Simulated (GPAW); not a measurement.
Input of a GPAW 26.7.0 run:

Contents of run.py:

```python
from ase import Atoms
from ase.eos import EquationOfState
from ase.io import Trajectory
from ase.units import GPa
from ase.parallel import parprint
from gpaw import GPAW, PW

atoms = Atoms(['Cu', 'Ni'],
              cell=[[1.2389857026, 0.7153287289, 4.0715166638],
                    [-1.2389857026, 0.7153287289, 4.0715166638],
                    [0.0, -1.4306574578, 4.0715166638]],
              scaled_positions=[[0.0, 0.0, 0.0],
                                [0.5, 0.5, 0.5]],
              pbc=True)
atoms.set_initial_magnetic_moments([0.6, 1.0])

traj = Trajectory('eos.traj', 'w')
volumes, energies = [], []
for x in [0.94, 0.96, 0.98, 1.0, 1.02, 1.04, 1.06]:
    a = atoms.copy()
    a.set_cell(atoms.cell * x**(1 / 3), scale_atoms=True)
    calc = GPAW(mode=PW(600),
                xc='LDA',
                kpts={'size': (8, 8, 8), 'gamma': True},
                occupations={'name': 'fermi-dirac', 'width': 0.05},
                nbands=26,
                convergence={'density': 1e-05, 'energy': 1e-05},
                maxiter=150,
                txt=f'eos-{x:.2f}.txt')
    a.calc = calc
    energies.append(a.get_potential_energy(force_consistent=True))
    volumes.append(a.get_volume())
    p = -a.get_stress()[:3].mean() / GPa
    calc.write(f'eos-{x:.2f}.gpw')
    traj.write(a)
    parprint(f'{x:.2f} {volumes[-1]:10.4f} A^3 {energies[-1]:14.6f} eV {p:9.3f} GPa', flush=True)

v0, e0, B = EquationOfState(volumes, energies, eos='birchmurnaghan').fit()
parprint(f'V0 = {v0:.4f} A^3, E0 = {e0:.6f} eV, B0 = {B / GPa:.2f} GPa')
```

Potentials or basis: the program's PAW data sets (release 1.2.1) made for this functional, pw.

Run with:

```bash
$ OMP_NUM_THREADS=1 mpirun -n 4 gpaw python run.py
```

(1) What does it give for the bulk modulus at fixed shape and positions?

(2) Predict the equilibrium volume.

(3) Predict the pressure derivative of the bulk modulus.

Answers

(1) 223 GPa.

(2) 10.49 Å³/atom.

(3) 5.0.

Caveat: the k mesh is coarse (spacing up to 0.37 Å⁻¹), so the values aren't converged; with these Cu and Au data sets, volumes or pressures lay over 1.5 % or 2 GPa off other programs in two to four cells of ten; the stock nickel data set gives pressures a few GPa off other programs; the cell was scaled at fixed shape and fractional positions, which overstates the stiffness of a crystal with free parameters, most of all of layers and chains; the program warned that so skewed a cell can give wrong results.

Time and hardware: the LDA equation of state behind this (2 atoms in its input) needed 3.7 min on 4 MPI ranks of Arm Neoverse V2. The host was shared with other jobs.
